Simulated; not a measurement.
## Si under changes of volume

One of the cells (14.668 Å³/atom); the others are scaled copies at fixed shape and fractional positions:

```xyz
1
Lattice="2.6205 0.0000 0.0000 -1.3103 2.2695 0.0000 0.0000 0.0000 2.4664" Properties=species:S:1:pos:R:3 pbc="T T T"
Si    0.0000    0.0000    0.0000
```

This isn't the form of Si at room conditions, which is diamond.

```yaml
Program: an electronic-structure code
Functional: PBE0
Potentials_or_basis: built-in PAW
Cutoff: "420 eV (not typed: the program's choice for these potentials)"
k_mesh: 8 × 8 × 6
Occupations: fermi-dirac, width 0.05 eV
Spin: no spin polarisation
```

```csv
volume (Å³/atom),energy over the lowest point (meV/atom),pressure (GPa)
13.788,?,?
14.081,7.52,5.0
14.375,1.15,2.0
14.668,0.00,-0.7
14.961,3.51,-3.1
15.255,11.22,-5.2
15.548,22.69,-7.2
```

Problem. What does the run at 13.788 Å³/atom give?

Solution. Energy over the lowest point 19.73 meV/atom; pressure 8.4 GPa.

Worked out: A Birch-Murnaghan fit of order 3 (a polynomial in V^(-2/3)) to the other rows has its minimum at 14.59 Å³/atom with B0 = V·E''(V) = 130 GPa and B' = 4.3 at fixed shape and positions, which overstates the stiffness. It gives 19.65 meV/atom at 13.788 Å³/atom, against the run's 19.73, and -dE/dV = 8.3 GPa, against 8.4.

Energies are extrapolated to zero smearing.

Caveats: all runs use coarse meshes; the PAW data sets come from PBE, with cores solved anew for the run's functional, which leaves a small shift of forces and pressure; the thresholds are loose for stress.

Timing: 7 timed runs behind this (PBE0 single point) took 23 to 35 s of wall time each (median 27 s), on one NVIDIA H100 GPU, with 2 threads of AMD EPYC 7R13 (Zen 3). The hosts were shared, so the times are rough. The program was a development build.
